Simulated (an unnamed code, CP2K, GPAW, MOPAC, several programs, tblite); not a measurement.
**What each method gives for LiCNO (R3m)**

LiCNO (R3m) from a database structure, relaxed with r2SCAN in the unnamed code, was computed with several methods. The symmetry is R3m (No. 160, trigonal); a = 3.235 Å, c = 14.248 Å in the conventional setting, 10.76 Å³ an atom. Li has 3 N at 2.15 Å and 3 O at 2.27 Å; C has 1 N at 1.18 Å and 1 O at 1.21 Å; N has 1 C at 1.18 Å and 3 Li at 2.15 Å; O has 1 C at 1.21 Å and 3 Li at 2.27 Å. (Simulation; spin polarisation is off.)

```
CELL_PARAMETERS angstrom
1.61770 0.93398 4.74919
-1.61770 0.93398 4.74919
0.00000 -1.86796 4.74919
ATOMIC_POSITIONS crystal
Li 0.00658 0.00658 0.00658
C 0.49711 0.49711 0.49711
N 0.41407 0.41407 0.41407
O 0.58224 0.58224 0.58224
```

Gaps and times are for a single point on this cell; volume and bulk modulus come from each method's own relaxation or energy curve at fixed shape, which is too stiff where a cell has free coordinates or axes. Times are rough, from shared hosts (Arm Neoverse V1), and each method has its own mesh and cell size. A double dagger marks a value from a curve with shape and coordinates held. PM6 (MOPAC), PM7 (MOPAC), GFN1-xTB (tblite), GFN2-xTB (tblite) treat a cluster of cells at its zone centre, which samples few k points: where these miss a band edge, the gap comes out too large for that reason alone. Gaps from k meshes are read at a limited set of points (mesh, symmetry points, PBE's band edges), so each method's own least gap may be somewhat smaller. xTB and the PM methods were fitted mostly to molecules, and can miss a solid's gap by electronvolts. Minimal bases can be far off for gaps. GLLB-SC's gap includes the derivative discontinuity. d marks a direct gap, i an indirect one (no mark: not told apart), a dash a value that wasn't computed or didn't pass its checks.

```tsv
method	kind	gap (eV)	own volume (Å³/atom)	bulk modulus (GPa)	atoms computed	processor time
light PBE (260 eV and a coarse mesh)	light plane-wave	4.92 i	–	–	4	1.2 s
PBE/single zeta (GPAW)	small basis	6.09 i	–	–	4	–
PM7 (MOPAC)	semi-empirical	10.20	–	–	108	–
PM6 (MOPAC)	semi-empirical	11.20	–	–	108	–
GFN1-xTB (tblite)	tight binding	4.57	10.64‡	142‡	108	–
PBE	semilocal	4.90 i	11.38	124‡	4	9.2 s
GFN2-xTB (tblite)	tight binding	2.85	10.41‡	133‡	108	–
r2SCAN	semilocal	5.35 i	10.76	138‡	4	24 s
GLLB-SC (GPAW)	model potential	7.84	–	–	4	–
PBE/SZV (CP2K)	small basis	5.89 i	–	–	4	–
PBE/DZVP (CP2K)	small basis	4.96 i	11.17‡	127‡	4	–
```

Against r2SCAN (5.35 eV) and with closed or daggered gaps left aside, the nearest gap at the points sampled is that of PBE/DZVP (CP2K) (-0.39 eV) and the farthest that of PM6 (MOPAC) (+5.85 eV). r2SCAN is only a yardstick of convenience: semilocal gaps usually lie below measured ones, which GLLB-SC and hybrids aim to mend.

Volumes against r2SCAN's: PBE +5.7 %.
